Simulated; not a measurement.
NiS (Millerite):

```xyz
6
Lattice="4.8095 2.7768 1.0500 -4.8095 2.7768 1.0500 0.0000 -5.5535 1.0500" Properties=species:S:1:pos:R:3 pbc="T T T"
Ni    1.2670    0.7315    0.2772
Ni    0.0000   -1.4630    0.2772
Ni   -1.2670    0.7315    0.2772
S    -1.6218   -0.9363    1.9416
S     0.0000    1.8727    1.9416
S     1.6218   -0.9363    1.9416
```

Program: an electronic-structure code. Alike in all runs: task band structure; potentials or basis built-in PAW; spin collinear, ferromagnetic start; cell as given; k mesh 9 × 9 × 9; smearing fermi-dirac 0.05 eV.

Question: Order these runs on this cell by their pressure, lowest first.
A. level r2SCAN; cutoff (eV) 500
B. level LDA; cutoff (eV) 420
C. level BLYP; cutoff (eV) 420
D. level PBEsol; cutoff (eV) 420

Answer: B (-11.9 GPa), D (-7.9 GPa), A (-4.0 GPa), C (7.3 GPa).

Caveats: the PAW data sets come from PBE, with cores solved anew for the run's functional, which leaves a small shift of forces and pressure; the potentials were made for another functional, which shifts forces and pressure (some runs); the magnetic or orbital state may not be the lowest (some runs).

Not every run made on this cell is shown here.

Wall time of the runs with 6 atoms in the input: BLYP band structure, 37 s; LDA band structure, 62 s; PBEsol band structure, 63 s; r2SCAN band structure, 2.1 min. They ran on 2 threads of various AMD EPYC and Intel Xeon processors. This isn't a like-for-like benchmark. The hosts were shared with other jobs. The program was a development build.
